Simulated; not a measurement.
The system is TiNb.

```xyz
2
Lattice="1.6410 -2.3180 0.0000 1.6410 2.3180 0.0000 0.0000 0.0000 4.6459" Properties=species:S:1:pos:R:3 pbc="T T T"
Nb    0.0000    0.0000    0.0000
Ti    1.6410    0.0000    2.3230
```

The cell comes from a database or a generator and needn't be the stable form of this composition.

```yaml
Program: an electronic-structure code
Task: relaxation of cell and atoms
Functional: PBEsol
Potentials_or_basis: all-electron LAPW, scalar-relativistic
Basis_error_allowed: 0.001 eV/atom
k_mesh: 10 × 10 × 6
Occupations: fermi-dirac, width 0.05 eV
Spin: no spin polarisation
```

At the start: volume 17.67 Å³/atom.

Question: How do energy, volume and symmetry change on relaxing?

Answer: Over 5 steps the energy falls by 14.6 meV/atom and the volume is 16.92 Å³/atom (-4.3 %); space group Cmmm (No. 65, to 0.05 Å).

Step by step:
| step | energy change (eV) | largest force (eV/Å) | volume (Å³) |
| --- | --- | --- | --- |
| 1 | 0.0000 | 0.0000 | 35.35 |
| 2 | -0.0289 | 0.0000 | 33.98 |
| 3 | -0.0292 | 0.0000 | 33.84 |
| 4 | -0.0292 | 0.0000 | 33.84 |
| 5 | -0.0292 | 0.0000 | 33.84 |

Final structure:
```xyz
2
Lattice="1.6034 -2.2941 0.0000 1.6034 2.2941 0.0000 0.0000 0.0000 4.6001" Properties=species:S:1:pos:R:3 pbc="T T T"
Nb    0.0000    0.0000    0.0000
Ti    1.6034    0.0000    2.3001
```

The PBEsol cell relaxation behind this (2 atoms in its input) needed 4.8 min (wall time) on one thread of Intel Xeon at 2.5 GHz (Skylake/Cascade Lake), with a peak memory of 0.53 GiB. Launch command: `dft run input.yaml --threads 1 --pin off --max-ram 3072MiB --backend cpu --events-out ev --progress --plain --runs-dir out`. The host was shared with other jobs. The program was a development build.
